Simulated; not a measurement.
Input of a run:

input.yaml

```yaml
crystal:
  lattice:
    - [3.2671707815, 0.0, 0.0]
    - [-1.6335853908, 2.8294528953, 0.0]
    - [0.0, 0.0, 3.21706211]
  atoms:
    - { symbol: Ti, position: [0.6666666667, 0.3333333333, 0.0] }
    - { symbol: S, position: [0.0, 0.0, 0.5] }
kpoints:
  mp_grid: { grid: [7, 7, 6] }
scf:
  occupations: { method: fermi_dirac, width: 0.05 }
hamiltonian:
  xc: rpbe
  dispersion: d3bj
  pseudopotentials: { kind: all_electron, lapw: { basis_error: 0.001 } }
  hubbard:
    sites: [{ species: Ti, l: d, u_eff: 2 }]
    double_counting: fll
    projectors: ortho-atomic
output: {}
phonons:
  method: fd
  supercell: [1, 1, 1]
```

Potentials or basis: all-electron LAPW, scalar-relativistic.

The run is started by

```sh
$ dft run input.yaml --threads 1 --pin off --max-ram 3072MiB --backend cpu --events-out ev --progress --plain --runs-dir out
```

Q: Estimate the highest phonon frequency at Γ.

A: 385 cm⁻¹.

Q: Predict the band gap on the k mesh.

A: None (metal or under the smearing width).

Phonon frequencies in cm⁻¹ (negative: imaginary):
```tsv
q point	frequencies
(0.000, 0.000, 0.000)	0 0 0 352 385 385
```

Caveat: a metal's response needs a denser mesh; U without spin polarisation on a metal has little footing.

The RPBE+D3(BJ)+U phonon run behind this took 87 s (wall time) on one thread of Arm Neoverse V1, with a peak memory of 0.38 GiB. The host was shared, so the time is rough. The program was a development build.
